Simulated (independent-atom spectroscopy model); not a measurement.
Data sheet for ErCoC₂ from an independent-atom model

Density 8.979 g/cm³ (from a DFT-relaxed cell); formula mass 250 g/mol; mass fractions Er 66.8 %, Co 23.6 %, C 9.6 %.

**X-ray fluorescence.** Calculated with the Sherman equation for a thick sample under monochromatic light: primary fluorescence only, ideal detector. Only a fixed set of main lines is modelled (Kα, Kβ; from Sc Lℓ, Lη, Lα, Lβ1-4,6,15, Lγ1-3; from Gd Mα and Mβ, which are rough), and Siegbahn partners within 80 eV are merged at their weighted mean. Lines under 1 keV or 0.3 % are left out.

Conditions: 22.163 keV photons, incidence 45°, take-off 45° from the surface.

```tsv
energy (keV)	assignment	relative intensity	depth (μm)
1.405	Er Mα1,2	1.1	0.38
6.151	Er Lℓ	3.3	3.5
6.925	Co Kα1,2	86.8	4.5
6.944	Er Lα1,2	100.0	4.5
7.058	Er Lη	1.8	4.7
7.649	Co Kβ1,3	14.4	5.5
7.745	Er Lβ4	12.0	3.7
7.811	Er Lβ1	53.6	3.8
7.909	Er Lβ6	0.87	3.9
7.939	Er Lβ3	17.2	3.9
8.189	Er Lβ2,15	15.7	4.2
9.088	Er Lγ1	7.7	3.1
9.412	Er Lγ2,3	5.0	2.7
```

The depth is the 1/e sampling depth of each line in this geometry.

**X-ray optical constants.** Calculated from Henke scattering factors for independent atoms, n = 1 − δ + iβ; rough below about 100 eV and near edges. The attenuation length counts photoabsorption alone, and no critical angle is given where β exceeds 0.3 δ.

| hν (eV) | δ | β | attenuation length (μm) | critical angle (°) |
| --- | --- | --- | --- | --- |
| 91.84 | 5.031e-02 | 3.635e-02 | 0.0296 | – |
| 106 | 3.942e-02 | 2.791e-02 | 0.0333 | – |
| 183.3 | 1.758e-02 | 1.282e-02 | 0.0420 | – |
| 277 | 8.345e-03 | 4.936e-03 | 0.0722 | – |
| 1360 | 4.905e-04 | 1.467e-04 | 0.494 | 1.79 |
| 2293.2 | 2.742e-04 | 8.673e-05 | 0.496 | – |
| 3180 | 1.506e-04 | 2.821e-05 | 1.10 | 0.994 |
| 4510.8 | 7.500e-05 | 8.286e-06 | 2.64 | 0.702 |
| 6403.8 | 3.639e-05 | 2.388e-06 | 6.45 | 0.489 |

The total electron density is 2.31 per Å³.

**Photoelectron survey.** Peak areas are calculated for a homogeneous solid (computed cross sections, dipole angular factors, TPP-2M paths, tabulated binding energies of the elements, no chemical shifts). The TPP-2M gap parameter is set to 0, which shortens the paths if the solid is an insulator. Listed are full shells bound by more than 14 eV, with kinetic energy above 150 eV and area above 1 % of the strongest (a doublet is listed only if both partners pass the cuts on binding and kinetic energy, and then whole if its stronger partner passes 1 %); Auger lines and the 2s levels of N, O and F are left out, and shallow levels are bands in real solids.

Conditions: photon energy 1486.7 eV, 54.7° between source and analyser.

```csv
binding energy (eV),assignment,relative intensity
24.7,Er 5p3/2,4.9
31.4,Er 5p1/2,2.4
50.6,Er 5s,2.5
58.9,Co 3p3/2,10.7
59.9,Co 3p1/2,5.5
101.0,Co 3s,6.8
167.6,Er 4d,100.0
284.2,C 1s,14.8
320.2,Er 4p3/2,32.3
366.2,Er 4p1/2,14.0
449.8,Er 4s,11.2
778.1,Co 2p3/2,61.8
793.2,Co 2p1/2,31.5
925.1,Co 2s,21.1
```

**Electron-excited X-ray lines.** Calculated thin-foil intensities (RBEB ionisation, xraylib yields and rates) for an ideal detector. Only a fixed set of main lines is modelled (Kα, Kβ; from Sc Lℓ, Lη, Lα, Lβ1-4,6,15, Lγ1-3; from Gd Mα and Mβ, which are rough), and Siegbahn partners within 80 eV are merged at their weighted mean. Lines under 0.5 % are left out.

Conditions: 100 keV beam, spectrum up to 20 keV.

| energy (keV) | assignment | relative intensity |
| --- | --- | --- |
| 0.277 | C Kα1,2 | 68.7 |
| 0.678 | Co Lℓ | 6.3 |
| 0.693 | Co Lη | 1.7 |
| 0.776 | Co Lα1,2 | 71.7 |
| 0.791 | Co Lβ1 | 20.5 |
| 0.866 | Co Lβ3,4 | 4.0 |
| 1.405 | Er Mα1,2 | 100.0 |
| 1.449 | Er Mβ | 34.2 |
| 6.151 | Er Lℓ | 3.1 |
| 6.925 | Co Kα1,2 | 76.0 |
| 6.944 | Er Lα1,2 | 72.5 |
| 7.058 | Er Lη | 0.84 |
| 7.649 | Co Kβ1,3 | 10.3 |
| 7.745 | Er Lβ4 | 5.9 |
| 7.811 | Er Lβ1 | 31.3 |
| 7.909 | Er Lβ6 | 0.74 |
| 7.939 | Er Lβ3 | 8.1 |
| 8.189 | Er Lβ2,15 | 12.3 |
| 9.088 | Er Lγ1 | 5.5 |
| 9.412 | Er Lγ2,3 | 3.4 |
